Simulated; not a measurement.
## Competing spin states in Sc3FeC4

```yaml
crystal:
  lattice:
    - [-3.36890, 4.38180, 12.09590]
    - [1.68445, -2.19090, 6.04795]
    - [1.68445, 2.19090, -6.04795]
  atoms:
    - { symbol: Sc, position: [0.25000, 0.00000, 0.50000] }
    - { symbol: Sc, position: [0.40555, 0.81111, 0.00000] }
    - { symbol: Sc, position: [0.09445, 0.18889, 0.00000] }
    - { symbol: Fe, position: [0.00000, 0.50000, 0.50000] }
    - { symbol: C, position: [0.22990, 0.62520, 0.83460] }
    - { symbol: C, position: [0.39530, 0.62520, 0.16540] }
    - { symbol: C, position: [0.27010, 0.37480, 0.16540] }
    - { symbol: C, position: [0.10470, 0.37480, 0.83460] }
    - { symbol: Sc, position: [0.75000, 0.00000, 0.50000] }
    - { symbol: Sc, position: [0.90555, 0.81111, 0.00000] }
    - { symbol: Sc, position: [0.59445, 0.18889, 0.00000] }
    - { symbol: Fe, position: [0.50000, 0.50000, 0.50000] }
    - { symbol: C, position: [0.72990, 0.62520, 0.83460] }
    - { symbol: C, position: [0.89530, 0.62520, 0.16540] }
    - { symbol: C, position: [0.77010, 0.37480, 0.16540] }
    - { symbol: C, position: [0.60470, 0.37480, 0.83460] }
```

All energies were calculated with an electronic-structure code (r2SCAN; 500 eV; 4×8×8 Γ-centred mesh; fermi-dirac occupations of width 0.050 eV). The atoms are fixed and numbered as listed; spin is collinear, without spin-orbit coupling.

Different starts of the self-consistent cycle ended in different solutions. Their moments in μB:

| state | Fe4 | Fe12 | other atoms together | size of the net moment a cell |
| --- | --- | --- | --- | --- |
| A | 1.62 | -1.62 | 0.00 | 0.00 |
| B | 0.00 | 0.00 | 0.00 | 0.00 |
| C | 1.63 | 1.63 | -0.24 | 2.87 |

Site moments are taken in small spheres that don't touch (radius about 0.4 of the atom's shortest bond), so those of the magnetic atoms read low, and they needn't add up to the net moment. State B was run without spin polarisation.

Task: Rank the states by energy at zero smearing.

Result: State A (antiparallel, compensated) is lowest; C (parallel moments) lies 6.4 meV above it, B (without moments) lies 22 meV above it, all counted an atom of the cell.

Task: Which states have a gap on the mesh, and what pressure does each exert on this cell?

Result: A: no gap, -0.3 GPa; B: no gap, -2.4 GPa; C: no gap, -0.3 GPa (positive in compression). Moments take up room: without them the pressure is lower, so that state wants a smaller cell.

Task: How much does the cell gain by forming moments?

Result: 22 meV an atom of the cell, or 173 meV for each Fe atom, against state B, which has none. In a metal like this the level decides whether moments form at all, so this is no ordering energy.

The cell is that of a Crystallography Open Database entry, unchanged but doubled along one cell vector so that moments can oppose.

Caveats: only orders that fit this cell and collinear spins were tried, so the true order may need a larger cell or canted moments; atoms and cell are not relaxed, and each state would relax in its own way; r2SCAN overestimates the moments and magnetic energies of itinerant metals, and can make a paramagnetic metal magnetic; the k mesh is coarse, so differences of a few meV are uncertain where a state is a metal; one start a pattern, so a lower state of the same pattern may exist; the nearest magnetic pairs stand parallel in every state found, so their coupling isn't measured.
